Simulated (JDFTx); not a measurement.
## Mg2Ge under changes of volume

One of the cells (21.621 Å³/atom); the others are scaled copies at fixed shape and fractional positions:

```
CELL_PARAMETERS angstrom
0.00000 3.18900 3.18900
3.18900 0.00000 3.18900
3.18900 3.18900 0.00000
ATOMIC_POSITIONS crystal
Ge 0.00000 0.00000 0.00000
Mg 0.75000 0.75000 0.75000
Mg 0.25000 0.25000 0.25000
```

| Property | Result |
| --- | --- |
| Program | JDFTx 1.7.0 (patched build) |
| Functional | PBEsol |
| Potentials or basis | PseudoDojo-SR-PBEsol-0.4.1-standard with smoothed tails |
| Cutoff | 1143 eV |
| Density cutoff | 9143 eV |
| k mesh | 7 × 7 × 7 |
| Occupations | fermi-dirac, width 0.05 eV |
| Spin | no spin polarisation |

| volume (Å³/atom) | energy over the lowest point (meV/atom) | pressure (GPa) | gap on the mesh (eV) |
| --- | --- | --- | --- |
| 20.324 | 11.43 | 3.3 | 0.17 |
| 20.756 | 4.32 | 2.0 | 0.18 |
| 21.188 | 0.62 | 0.7 | 0.20 |
| 21.621 | 0.00 | -0.3 | 0.22 |
| 22.053 | ? | ? | ? |
| 22.486 | 6.83 | -2.2 | 0.25 |
| 22.918 | 13.76 | -3.0 | 0.26 |

What does the run at 22.053 Å³/atom give?

Energy over the lowest point 2.16 meV/atom; pressure -1.3 GPa; gap on the mesh 0.23 eV.

Worked out: A Birch-Murnaghan fit of order 3 (a polynomial in V^(-2/3)) to the other rows has its minimum at 21.50 Å³/atom with B0 = V·E''(V) = 53 GPa and B' = 4.1. It gives 2.16 meV/atom at 22.053 Å³/atom, against the run's 2.16, and -dE/dV = -1.3 GPa, against -1.3. A straight line through the other rows of the gap, of slope 0.789 eV per unit of ln V, gives 0.23 eV, against the run's 0.23.

Energies are extrapolated to zero smearing.

Caveats: an odd mesh through Γ misses points on the zone boundary, where band edges often lie. Spin-orbit coupling on Ge is left out.

Timing: 7 timed runs behind this (PBEsol equation of state; inputs of 3 atoms) took 2.4 to 3.3 min of wall time each (median 2.5 min), on one thread of Arm Neoverse V1. Launch command: `jdftx -c 1 -i Mg2Ge.in -o Mg2Ge.out`. The hosts were shared with other jobs.
